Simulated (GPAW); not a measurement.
A run of GPAW 26.7.0 is set up as follows.

Contents of run.py:

```python
from ase import Atoms
from ase.filters import FrechetCellFilter
from ase.io import write
from ase.optimize import LBFGS
from ase.units import GPa
from gpaw import GPAW, PW, setup_paths

setup_paths.insert(0, '.')

atoms = Atoms(['Se', 'Se', 'Ti'],
              cell=[[3.536, 0.0, 0.0],
                    [-1.768, 3.0622658278, 0.0],
                    [0.0, 0.0, 6.004]],
              scaled_positions=[[0.6666666667, 0.3333333333, 0.7448],
                                [0.3333333333, 0.6666666667, 0.2552],
                                [0.0, 0.0, 0.0]],
              pbc=True)

calc = GPAW(mode=PW(600),
            xc='GGA_X_SOGGA+GGA_C_PBE_SOL',
            kpts={'size': (6, 6, 3), 'gamma': True},
            occupations={'name': 'fermi-dirac', 'width': 0.05},
            nbands=24,
            convergence={'density': 1e-06, 'energy': 1e-06, 'eigenstates': 1e-10},
            maxiter=150,
            txt='gpaw.txt')
atoms.calc = calc
opt = LBFGS(FrechetCellFilter(atoms, scalar_pressure=1 * GPa), trajectory='relax.traj', logfile='-')
done = opt.run(fmax=0.01, steps=100)
calc.write('gs.gpw')
write('result.traj', atoms)
print('Converged:', done)
print('Cell:', atoms.cell.cellpar().round(4))
print('Volume:', round(atoms.get_volume(), 4))
print(atoms.get_scaled_positions().round(5))
```

Potentials or basis: PAW data sets generated in the run's folder for this functional, pw.

The run is started by

```console
$ gpaw-setup -f GGA_X_SOGGA+GGA_C_PBE_SOL Se Ti
$ OMP_NUM_THREADS=1 python run.py
```

Task: What does it give for the relaxed cell?

Result: a = 3.454 Å, b = 3.454 Å, c = 5.825 Å, α = 90.00°, β = 90.00°, γ = 120.00°.

Task: What does it give for the space group after relaxing (to 0.05 Å)?

Result: P-3m1 (No. 164).

Final structure:
```
Se Ti
1.0
     3.45370    0.00000    0.00000
    -1.72685    2.99099    0.00000
     0.00000    0.00000    5.82547
Se Ti
2 1
Direct
  0.66667 0.33333 0.73400
  0.33333 0.66667 0.26600
  0.00000 0.00000 0.00000
```

Caveat: the real-space grid changes only in steps as the cell moves.

Time and hardware: the SOGGA cell relaxation behind this (3 atoms in its input) needed 93 s (wall time) on one thread of Intel Xeon 6975P-C (Granite Rapids). The host was shared with other jobs, which can slow a run.
